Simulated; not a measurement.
## All-electron card of YN

```yaml
crystal:
  lattice:
    - [0.00000, 2.44836, 2.44836]
    - [2.44836, 0.00000, 2.44836]
    - [2.44836, 2.44836, 0.00000]
  atoms:
    - { symbol: Y, position: [0.00000, 0.00000, 0.00000] }
    - { symbol: N, position: [0.50000, 0.50000, 0.50000] }
```

Atoms are numbered in the order listed.

Conventional cell: a = 4.897 Å, b = 4.897 Å, c = 4.897 Å, α = 90.00°, β = 90.00°, γ = 90.00°. Y (atom 1) is surrounded by 6 N at 2.45 Å. N (atom 2) has 6 Y at 2.45 Å as nearest neighbours.

The cell is the one relaxed in the Materials Project (mp-2114), not relaxed further here; entries there can be hypothetical.

Methods: DFT, r2SCAN, all-electron LAPW, scalar-relativistic; DFT, r2SCAN, PAW with the program's default frozen-core files, scalar-relativistic.

For LAPW: a Γ-centred 13×13×13 k mesh, Fermi–Dirac smearing of 0.08 eV, basis error target 0.25 meV/atom, no spin polarisation. PAW takes a cutoff of 500 eV at this cell (files made with PBE, cores remade for this functional). The runs share mesh, smearing and spin set-up. Values come from LAPW unless marked.

```yaml
Pressure_at_this_cell: -0.11 GPa
Band_gap: 0.58 eV, indirect from Γ to X (0.5, 0, 0.5)
Smallest_direct_gap_on_the_path: 0.99 eV
Löwdin_charges_with_0.05_e_of_the_cell_spilling_out_of_the_atomic_basis_so_their_sizes_and_signs_hang_on_that_basis: Y1 0.89, N2 -0.84 e
Bader_charges_from_the_PAW_run: Y1 +1.97, N2 -1.97 e
Volume_per_atom: 14.68 Å³
```

Run times: of two timed runs behind this (inputs of 2 atoms), the shorter needed 19 s of wall time and the longer 44 s, on one thread of Arm Neoverse V1. Launch command: `dft run input.yaml --threads 1 --pin off --max-ram 2048MiB --backend cpu --events-out ev --progress --plain --runs-dir out`. The hosts were shared, so the times are rough. The program was a development build.
